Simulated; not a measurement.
## Debugging a calculation of NbInS2

The input below was meant for crystalline NbInS2, with PBE, plane waves and PAW.

```yaml
crystal:
  lattice:
    - [3.3388606147, 0.0, 0.0]
    - [-1.6694303073, 2.891538112, 0.0]
    - [0.0, 0.0, 8.74560753]
  atoms:
    - { symbol: Nb, position: [0.6666666667, 0.3333333333, 0.5] }
    - { symbol: In, position: [0.3333333333, 0.6666666667, 0.0] }
    - { symbol: S, position: [0.3333333333, 0.6666666667, 0.67894648] }
    - { symbol: S, position: [0.3333333333, 0.6666666667, 0.32105352] }
basis:
  ecutwfc: 420
kpoints:
  mp_grid: { grid: [15, 15, 6] }
hamiltonian:
  xc: pbe
scf:
  occupations: { method: fixed }
output:
  forces: true
  stress: true
  eigenvalues: true
```

Output, shortened (HF is the Harris–Foulkes energy, dr2 the density residual in eV):

```text
Pseudopotential: Nb, paw, valence charge 13, recommended cutoff 420 eV (normal)
Pseudopotential: In, paw, valence charge 13, recommended cutoff 420 eV (normal)
Pseudopotential: S, paw, valence charge 6, recommended cutoff 420 eV (normal)
Crystal: 4 atoms, lattice volume = 84.434 Å³
Basis set: ecut = 420 eV, 1685 PW (Γ), exchange–correlation on 48×48×120 points (8 copies of the dense FFT grid, shifted against one another)
Bands: 23, of which v1, the nominal top of the filled ones, is band 19 counted from 1 (18 counted from 0)
Symmetry: 12 space group operations
Space group: P-6m2 (ITA 187), of the structure as read, at distance tolerance 4.4e-5 Å
k-points: 108 of 1350 (time reversal used)
Initial density: superposition of atomic densities, corrected by the library's trained network
SCF iter   1: HF=-11957.839227 eV  Δρ=6.21e-3  dr2=1.29e-1
SCF iter   2: HF=-11957.833806 eV  Δρ=3.98e-3  dr2=5.95e-2
SCF iter   3: HF=-11957.829777 eV  Δρ=2.14e-3  dr2=4.28e-3
SCF iter   4: HF=-11957.830372 eV  Δρ=3.90e-4  dr2=7.42e-4
SCF iter   5: HF=-11957.830339 eV  Δρ=1.44e-4  dr2=8.31e-5
SCF iter   6: HF=-11957.830299 eV  Δρ=3.51e-5  dr2=1.48e-6
SCF iter   7: HF=-11957.830300 eV  Δρ=1.28e-5  dr2=7.70e-7
SCF iter   8: F=-11957.830300 eV  HF=-11957.830300 eV  Δρ=2.89e-6  dr2=2.04e-8
SCF 1 converged in 8 iterations: F = -11957.830300 eV  dr2 = 2.04e-8
SCF converged after 8 iterations
Free energy (F): -11957.830300 eV
E sigma→0 (E₀):  -11957.830300 eV
Fermi energy:    10.738400 eV
--- Forces (eV/Å), atoms counted from 1 ---
  atom   1  Nb    -0.00000000     0.00000000     0.00000000
  atom   2  In    -0.00000000     0.00000000     0.00000000
  atom   3  S     -0.00000000     0.00000000     0.06980010
  atom   4  S     -0.00000000     0.00000000    -0.06980010
--- Stress (GPa, compression-positive) ---
       -0.525773       0.000000       0.000000
        0.000000      -0.525773       0.000000
        0.000000       0.000000       0.334470
  P = ⅓ Tr σ = -0.2390 GPa (-2.390 kbar)
```

Question: The run converged, but its numbers aren't those of the intended crystal and state. Why?

Answer: The fault is fixed occupations on a metal. Bands cross the Fermi level, so no fixed count of filled bands holds at every k-point. The cure is a smearing.

The change to the input:

```diff
 scf:
-  occupations: { method: fixed }
+  occupations: { method: gaussian, width: 0.1 }
```

The mended run converges, with a pressure of 0.10 GPa, a largest force of 0.158 eV/Å, no gap. The faulty run's energy lay 15.3 meV per atom higher. The faulty run also carried warnings: band overlap at count; metallic iterate.

Of two timed runs behind this (PBE single point; inputs of 4 atoms), the shorter took 5.3 s of wall time and the longer 5.5 s, on 2 threads (processor not recorded). The program was a development build.
